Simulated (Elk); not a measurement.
# Where the states of DyZn lie

```
CELL_PARAMETERS angstrom
3.56800 0.00000 0.00000
0.00000 3.56800 0.00000
0.00000 0.00000 3.54500
ATOMIC_POSITIONS crystal
Dy 0.00000 0.00000 0.00000
Zn 0.50000 0.50000 0.50000
```

Conventional cell: a = 3.568 Å, b = 3.568 Å, c = 3.545 Å, α = 90.00°, β = 90.00°, γ = 90.00°. Around Dy (atom 1) lie 8 Zn at 3.08 Å and 2 Dy at 3.54 Å. Around Zn (atom 2) lie 8 Dy at 3.08 Å and 2 Zn at 3.54 Å.

The cell comes from COD entry 1524958, which wasn't checked; take it as a given geometry.

Semilocal functionals without a Hubbard term describe localised f shells poorly; where the shell is localised, the real material differs.

Runs of this kind can end on a higher state of the open shell or of the magnetic order, so this needn't be the ground state of the method.

Spin–orbit coupling is left out, though it moves levels of the heavy atoms by tenths of an eV or more.

Theory: DFT, PBE, all-electron APW+lo, Dirac cores, scalar-relativistic bands (Elk 11.2.3 with local patches).

Numerical set-up: a Γ-centred 9×9×9 k mesh, Fermi–Dirac smearing of 0.0816 eV, R·Kmax = 8 on the mean sphere radius, lmax = 10, spin-polarised from start moments Dy1 up, ending with a cell moment of 4.68 μB; no run of a second program bears this one out, and levels, gaps and moments can depend on Elk's basis and start.

States per eV and cell, averaged over 0.4 eV, from -7.4 to 5.9 eV, with energies (bin centres) from the Fermi level; empty bins are left out. The partial columns, the largest 5 alone, are parts inside the muffin-tin spheres by angular momentum, or the part between the spheres (interstitial), summed over atoms of an element and both spins.

```tsv
E (eV)	spin-up	spin-down	Dy f	Zn d	interstitial	Dy d	Zn p
-7.4	2.61	2.57	0.00	4.94	0.19	0.02	0.00
-7.0	8.68	8.67	0.01	16.62	0.58	0.05	0.00
-6.6	1.80	1.81	0.00	3.38	0.16	0.01	0.00
-6.2	0.11	0.10	0.00	0.01	0.11	0.00	0.00
-5.8	0.15	0.13	0.00	0.01	0.14	0.00	0.01
-5.4	0.19	0.17	0.00	0.01	0.18	0.00	0.01
-5.0	0.25	0.22	0.00	0.01	0.23	0.01	0.01
-4.7	0.38	0.30	0.01	0.02	0.32	0.03	0.01
-4.3	0.65	0.56	0.03	0.03	0.54	0.08	0.02
-3.9	1.36	0.63	0.88	0.03	0.49	0.11	0.02
-3.5	5.71	0.26	5.46	0.02	0.25	0.06	0.02
-3.1	4.66	0.10	4.47	0.01	0.16	0.03	0.02
-2.7	4.36	0.10	4.15	0.01	0.17	0.03	0.03
-2.3	3.01	0.14	2.82	0.01	0.18	0.04	0.04
-2.0	0.31	0.20	0.08	0.01	0.23	0.05	0.06
-1.6	0.58	0.39	0.05	0.02	0.49	0.15	0.15
-1.2	0.87	0.86	0.07	0.03	0.87	0.31	0.27
-0.8	0.63	0.90	0.18	0.03	0.70	0.27	0.22
-0.4	0.51	3.39	2.87	0.02	0.54	0.22	0.17
0.0	0.83	4.92	4.24	0.04	0.77	0.37	0.22
0.4	0.93	2.34	1.61	0.05	0.80	0.53	0.19
0.7	0.39	4.75	4.10	0.03	0.49	0.38	0.08
1.1	0.38	4.21	3.61	0.02	0.43	0.39	0.07
1.5	1.14	1.37	1.02	0.03	0.61	0.64	0.10
1.9	0.99	0.91	0.11	0.04	0.70	0.74	0.15
2.3	0.91	1.30	0.11	0.04	0.81	0.90	0.21
2.7	0.80	0.90	0.05	0.03	0.62	0.72	0.20
3.1	0.75	0.85	0.04	0.04	0.58	0.66	0.16
3.4	1.01	0.66	0.04	0.06	0.58	0.76	0.11
3.8	0.77	0.77	0.03	0.06	0.51	0.79	0.06
4.2	0.54	0.92	0.03	0.06	0.46	0.80	0.04
4.6	0.61	0.58	0.02	0.05	0.37	0.61	0.04
5.0	0.45	0.64	0.02	0.04	0.35	0.51	0.06
5.4	0.41	0.52	0.02	0.03	0.28	0.44	0.06
5.8	0.56	0.44	0.02	0.02	0.25	0.52	0.07
```

Question: Which of the resolved shells contributes most within 0.3 eV of the Fermi level?

Answer: Dy f, with 67 % of all states there; Dy d follows with 9 %.

Question: Where is the centre of the filled Dy f states between -15 eV and the top of the filled states?

Answer: -2.40 eV from the Fermi level.

Timing: the Elk run behind this (2 atoms in its input) took 14 min on one thread of Intel Xeon Platinum 8488C (Sapphire Rapids). Launch command: `OMP_NUM_THREADS=1 elk`. The host was shared with other jobs, which can slow a run.
